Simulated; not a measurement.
Varying the input for Al2O3

The reference input for the program (plane-wave DFT with PAW):

```yaml
crystal:
  lattice:
    - [1.500843248, 0.8665122532, 5.76671378]
    - [-1.500843248, 0.8665122532, 5.76671378]
    - [0.0, -1.7330245065, 5.76671378]
  atoms:
    - { symbol: Al, position: [0.80706128, 0.80706128, 0.80706128] }
    - { symbol: Al, position: [0.30673961, 0.30673961, 0.30673961] }
    - { symbol: O, position: [0.97182741, 0.97182741, 0.97182741] }
    - { symbol: O, position: [0.41787587, 0.41787587, 0.41787587] }
    - { symbol: O, position: [0.19349481, 0.19349481, 0.19349481] }
basis:
  ecutwfc: 420
kpoints:
  mp_grid: { grid: [6, 6, 6] }
hamiltonian:
  xc: pbe
scf:
  occupations: { method: gaussian, width: 0.1 }
output:
  forces: true
  stress: true
  eigenvalues: true
```

Command:

```bash
dft run input.yaml --threads 1 --pin off --max-ram 1331MiB --backend cpu --events-out ev --progress --plain --runs-dir out
```

The run converges in 6 SCF iterations on 32 irreducible k-points: pressure 7.67 GPa, largest force 0.078 eV/Å, gap on the sampled k-points 4.30 eV.

Settings here are deliberately varied, not converged. Each trial's input is given as a difference from the reference's; energies are extrapolated to zero smearing where there is one, and pressure is positive in compression.

Trial 1:

```diff
 crystal:
   atoms:
-    - { symbol: O, position: [0.97182741, 0.97182741, 0.97182741] }
+    - { symbol: O, position: [0.97182741, 0.97182741, 0.97182741], spin: 0.5 }
 basis:
-  ecutwfc: 420
+  ecutwfc: "8 Ha"
 kpoints:
-  mp_grid: { grid: [6, 6, 6] }
+  mp_grid: { grid: [3, 3, 3] }
 hamiltonian:
-  xc: pbe
+  xc: r2scan
 scf:
+  lower_state_search: "off"
+  n_extra_bands: 20
 output:
+  populations: true
+magnetization:
+  spin_polarized: true
+  magnetic_field: 100
```

The run converges in 16 SCF iterations on 6 irreducible k-points: pressure 13.45 GPa (unreliable at so low a cutoff), largest force 0.138 eV/Å (unreliable too), gap on the sampled k-points 4.15 eV, cell moment 0.00 μB (in the typed magnetic field). It warns that the cutoff lies under the recommended one, 500 eV for these potentials; that the starting moments were lost; that the state wasn't tested for a lower one.

Trial 2:

```diff
 basis:
-  ecutwfc: 420
+  ecutwfc: "20 Ry"
 kpoints:
-  mp_grid: { grid: [6, 6, 6] }
+  mp_grid: { grid: [3, 3, 3], shift: [0.5, 0.5, 0] }
+  band_path: { path: [VBM, CBM], npoints: 5 }
 hamiltonian:
-  xc: pbe
+  xc: lda
 scf:
-  occupations: { method: gaussian, width: 0.1 }
+  occupations: { method: tetrahedron }
+  eigensolver: { kind: davidson, full_accuracy: true }
+  max_iter: 82
 output:
+  populations: true
```

The run converges in 8 SCF iterations on 10 irreducible k-points: pressure -3.45 GPa, largest force 0.053 eV/Å, gap on the sampled k-points 5.97 eV. It warns that the printed bands weren't solved further after the SCF; that the cutoff lies under the recommended one, 420 eV for these potentials; that the mesh lowers the symmetry; that forces and stress under tetrahedra may miss the energy's slope.

Trial 3:

```diff
 kpoints:
-  mp_grid: { grid: [6, 6, 6] }
+  mp_grid: { grid: [3, 3, 3] }
 scf:
+  mixing: { ndim: 4, globalisation: backtrack }
+  max_iter: 98
+magnetization:
+  spin_polarized: true
+  initial_magnetization: 28
```

The run converges in 17 SCF iterations on 6 irreducible k-points: energy 13.7 meV per atom above the reference, pressure 7.74 GPa, largest force 0.041 eV/Å, gap on the sampled k-points 4.29 eV, cell moment 0.00 μB. It warns that the starting moments were lost; that the state wasn't tested for a lower one.

Trial 4 (atoms moved):

```diff
 crystal:
   atoms:
-    - { symbol: Al, position: [0.80706128, 0.80706128, 0.80706128] }
-    - { symbol: Al, position: [0.30673961, 0.30673961, 0.30673961] }
-    - { symbol: O, position: [0.97182741, 0.97182741, 0.97182741] }
-    - { symbol: O, position: [0.41787587, 0.41787587, 0.41787587] }
-    - { symbol: O, position: [0.19349481, 0.19349481, 0.19349481] }
+    - { symbol: Al, position: [0.80991468, 0.7957844026, 0.8182513967] }
+    - { symbol: Al, position: [0.3203904777, 0.3053076423, 0.3043342687] }
+    - { symbol: O, position: [0.9666844984, 0.9633571283, 0.972073306] }
+    - { symbol: O, position: [0.4060985304, 0.4111261522, 0.4320622853] }
+    - { symbol: O, position: [0.1766664251, 0.1977809869, 0.2084400493] }
 kpoints:
-  mp_grid: { grid: [6, 6, 6] }
+  mp_grid: { grid: [3, 3, 3] }
```

The run converges in 6 SCF iterations on 14 irreducible k-points: energy 30.9 meV per atom above the reference, pressure 7.84 GPa, largest force 1.278 eV/Å, gap on the sampled k-points 4.24 eV.

Trial 5:

```diff
 basis:
-  ecutwfc: 420
+  ecutwfc: 230
+  xc_grid: 1
 kpoints:
-  mp_grid: { grid: [6, 6, 6] }
+  mp_grid: { grid: [4, 6, 6] }
 hamiltonian:
-  xc: pbe
+  xc: lda
+  dispersion: d3bj
 scf:
-  occupations: { method: gaussian, width: 0.1 }
+  occupations: { method: methfessel_paxton, width: 0.2 }
```

The run converges in 7 SCF iterations on 47 irreducible k-points: pressure 1.31 GPa (unreliable at so low a cutoff), largest force 0.145 eV/Å (unreliable too), gap on the sampled k-points 3.92 eV. It warns that the cutoff lies under the recommended one, 420 eV for these potentials; that the dispersion damping is borrowed from another functional; that the mesh lowers the symmetry.

Trial 6:

```diff
 scf:
-  occupations: { method: gaussian, width: 0.1 }
+  occupations: { method: fermi_dirac, width: "3000 K" }
```

The run converges in 6 SCF iterations on 32 irreducible k-points: energy 0.01 meV per atom above the reference, pressure 7.67 GPa, largest force 0.078 eV/Å, gap on the sampled k-points 4.30 eV.

Trial 7 (volume scaled):

```diff
 crystal:
   lattice:
-    - [1.500843248, 0.8665122532, 5.76671378]
-    - [-1.500843248, 0.8665122532, 5.76671378]
-    - [0.0, -1.7330245065, 5.76671378]
+    - [1.3630002693, 0.7869285724, 5.2370775202]
+    - [-1.3630002693, 0.7869285724, 5.2370775202]
+    - [0.0, -1.5738571448, 5.2370775202]
 kpoints:
-  mp_grid: { grid: [6, 6, 6] }
+  mp_grid: { grid: [1, 7, 6] }
 hamiltonian:
-  xc: pbe
+  xc: blyp
+  dispersion: d4
```

The run converges in 7 SCF iterations on 22 irreducible k-points: pressure 120 GPa, largest force 1.101 eV/Å, gap on the sampled k-points 7.37 eV. It warns that the mesh lowers the symmetry. Forces of BLYP on these PAW sets can be off by 10 %.

Trial 8:

```diff
 scf:
+  n_extra_bands: 0
+  max_iter: 91
```

The program refuses the input:

```text
Error: inconsistent input (scf.n_extra_bands, scf.occupations.method): n_bands = 12 leaves no empty band above the 12 bands per channel that the deck's 24 electrons occupy, and the occupations search for the Fermi level (a smearing at a finite width, or tetrahedra): a level found among occupied bands alone can fill a metal as an insulator …
```

Next try, with these keys changed back:

```diff
 scf:
-  n_extra_bands: 0
```

The run converges in 6 SCF iterations on 32 irreducible k-points: the reference's energy to 0.01 meV per atom, pressure 7.67 GPa, largest force 0.078 eV/Å, gap on the sampled k-points 4.30 eV.

Trial 9:

```diff
 hamiltonian:
-  xc: pbe
+  xc: blyp
 scf:
-  occupations: { method: gaussian, width: 0.1 }
+  occupations: { method: methfessel_paxton, width: "0.005 Ry" }
+  convergence: { dr2_threshold: "1e-3 eV" }
```

The run converges in 3 SCF iterations on 32 irreducible k-points: pressure 11.16 GPa, largest force 0.053 eV/Å, gap on the sampled k-points 4.58 eV. It warns that the SCF threshold is loose for the forces; that not every printed level is settled; that the SCF threshold is loose for the stress.

Trial 10 (one atom moved):

```diff
 crystal:
   atoms:
-    - { symbol: O, position: [0.97182741, 0.97182741, 0.97182741] }
+    - { symbol: O, position: [1.03845662, 0.9051982, 0.97182741] }
 basis:
-  ecutwfc: 420
+  ecutwfc: 320
 kpoints:
-  mp_grid: { grid: [6, 6, 6] }
+  mp_grid: { grid: [7, 1, 7] }
 scf:
+  mixing: { beta: 0.29 }
+  max_iter: 51
```

The run converges in 7 SCF iterations on 25 irreducible k-points: energy 275 meV per atom above the reference, pressure 11.76 GPa, largest force 6.926 eV/Å, gap on the sampled k-points 4.16 eV. It warns that the cutoff lies under the recommended one, 420 eV for these potentials.

Run times: 11 of the runs behind this (inputs of 5 atoms) needed 3.3 to 17 s of wall time each (median 5.8 s), on one thread (processor not recorded). Among them: LDA+D3(BJ) single point, 4.5 s; PBE single point (6 runs), 3.3 to 8.7 s each; BLYP+D4 single point, 7.2 s; r2SCAN single point, 14 s; LDA single point, 17 s. Each time covers all that its run computed. The program was a development build.
